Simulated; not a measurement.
FeCo₃: a faulty run and its cure

Intended: FeCo₃, PBEsol, plane waves and PAW. The input:

```yaml
crystal:
  lattice:
    - [2.46601, 0.0, 0.0]
    - [0.0, 2.46601, 0.0]
    - [0.0, 0.0, 7.063459]
  atoms:
    - { symbol: Fe, position: [0.0, 0.0, 0.0], spin: 2.67 }
    - { symbol: Co, position: [0.5, 0.5, 0.745404], spin: 1.82 }
    - { symbol: Co, position: [0.0, 0.0, 0.5], spin: 1.9 }
    - { symbol: Co, position: [0.5, 0.5, 0.254596], spin: 1.82 }
basis:
  ecutwfc: 420
kpoints:
  mp_grid: { grid: [16, 16, 6] }
hamiltonian:
  xc: pbesol
  hubbard: { sites: [{ species: Ti, l: d, u_eff: 4.0 }] }
scf:
  occupations: { method: gaussian, width: 0.1 }
output:
  forces: true
  stress: true
  eigenvalues: true
  populations: true
magnetization:
  spin_polarized: true
```

Command:

```bash
dft run input.yaml --threads 1 --pin off --max-ram 2560MiB --backend cpu --events-out ev --progress --plain --runs-dir out
```

Output, shortened:

```text
Error: inconsistent input (hamiltonian.hubbard.sites[].species, crystal.atoms): hamiltonian.hubbard: Ti is not a species of this cell
```

Task: What is the cause?
A. A Hubbard U on a species that isn't in the cell
B. Spin-orbit coupling without non-collinear spin
C. A smearing wider than the gap allows
D. Plain mixing at a large step in a long cell
E. One k-point for a metal

Result: A. The entry names no atom of the cell. The cure is the entry removed.

Mended input, as a difference (which also takes the starting moments of the reference run):

```diff
 crystal:
   atoms:
-    - { symbol: Fe, position: [0.0, 0.0, 0.0], spin: 2.67 }
-    - { symbol: Co, position: [0.5, 0.5, 0.745404], spin: 1.82 }
-    - { symbol: Co, position: [0.0, 0.0, 0.5], spin: 1.9 }
-    - { symbol: Co, position: [0.5, 0.5, 0.254596], spin: 1.82 }
+    - { symbol: Fe, position: [0.0, 0.0, 0.0], spin: 2.76 }
+    - { symbol: Co, position: [0.5, 0.5, 0.745404], spin: 1.86 }
+    - { symbol: Co, position: [0.0, 0.0, 0.5], spin: 1.91 }
+    - { symbol: Co, position: [0.5, 0.5, 0.254596], spin: 1.86 }
 hamiltonian:
-  hubbard: { sites: [{ species: Ti, l: d, u_eff: 4.0 }] }
```

The mended run converges, with a pressure of -2.63 GPa, a largest force of 0.162 eV/Å, no gap, site moments (μB) Fe +2.43, Co +1.66 (×2), Co +1.73.

Time of the mended run: 39 s on 1 thread of Intel(R) Xeon(R) 6975P-C (Granite Rapids), on a shared host, peak memory 0.88 GiB.